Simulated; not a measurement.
**GeP: what a set of calculations says**

Plane-wave DFT with scalar-relativistic PAW potentials. The crystal relaxes under PBE to I4mm with a = 3.567 Å, c = 5.742 Å, 18.26 Å³/atom. No spin polarisation.

```
CELL_PARAMETERS angstrom
-1.78328 1.78328 2.87101
1.78328 -1.78328 2.87101
1.78328 1.78328 -2.87101
ATOMIC_POSITIONS crystal
Ge 0.00360 0.00360 0.00000
P 0.42340 0.42340 0.00000
```

Each line comes from a run of its own, at the level named and at that level's relaxed cell.

- Compression. PBE: B0 = 73 GPa, B' = 4.8.
- Surfaces. PBE: (110) GeP 0.49 J/m², work function 4.50 eV.
- Under pressure. PBE: at 40 GPa the volume is 74.3 % of its rest value, relaxed within the start's symmetry (group found there: Fm-3m).

All values are for 0 K without zero-point motion.

Cost: 17 of the runs behind this (inputs of 2 to 10 atoms) took 16 s to 4.1 min of wall time each (median 1.9 min), on 1 to 4 threads of Intel Xeon at 2.3 GHz (where recorded). Some hosts were shared, and the program was a development build.
